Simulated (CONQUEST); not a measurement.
LaH3 under changes of volume

One of the cells (10.818 Å³/atom); the others are scaled copies at fixed shape and fractional positions:

```
CELL_PARAMETERS angstrom
3.94068 0.00000 0.00000
0.00000 3.94068 0.00000
0.00000 0.00000 5.57296
ATOMIC_POSITIONS crystal
La 0.00000 0.00000 0.00000
La 0.50000 0.50000 0.50000
H 0.00000 0.50000 0.75000
H 0.50000 0.00000 0.25000
H 0.00000 0.50000 0.25000
H 0.50000 0.00000 0.75000
H 0.00000 0.00000 0.50000
H 0.50000 0.50000 0.00000
```

The cell comes from a database or a generator and needn't be the stable form of this composition.

* Program: CONQUEST 1.3
* Functional: PBE
* Potentials or basis: PseudoDojo NC PBE, DZP, grid of 40 × 40 × 60 points
* k mesh: 7 × 7 × 5
* Occupations: fermi-dirac, width 0.05 eV
* Spin: no spin polarisation

| volume (Å³/atom) | energy over the lowest point (meV/atom) | pressure (GPa) |
| --- | --- | --- |
| 10.169 | ? | ? |
| 10.385 | 13.75 | 6.2 |
| 10.601 | 6.75 | 4.2 |
| 10.818 | 2.29 | 2.4 |
| 11.034 | 0.09 | 0.8 |
| 11.250 | 0.00 | -0.7 |
| 11.467 | 1.98 | -2.1 |

Q: What does the run at 10.169 Å³/atom give?

A: Energy over the lowest point 23.72 meV/atom; pressure 8.5 GPa.

Worked out: A Birch-Murnaghan fit of order 3 (a polynomial in V^(-2/3)) to the other rows has its minimum at 11.15 Å³/atom with B0 = V·E''(V) = 79 GPa (rough, since the energies scatter). It gives 23.36 meV/atom at 10.169 Å³/atom, against the run's 23.72, and -dE/dV = 8.2 GPa, against 8.5.

Energies are extrapolated to zero smearing.

Caveats: the basis of atomic orbitals isn't converged, which shifts pressures, moduli and gaps; the run breaks the cell's symmetry a little.

Timing: 7 timed runs behind this (PBE equation of state) needed 73 to 86 s of wall time each (median 77 s), on one thread of Intel Xeon 6975P-C (Granite Rapids). Launch command: `OMP_NUM_THREADS=1 Conquest`. The hosts were shared with other jobs.
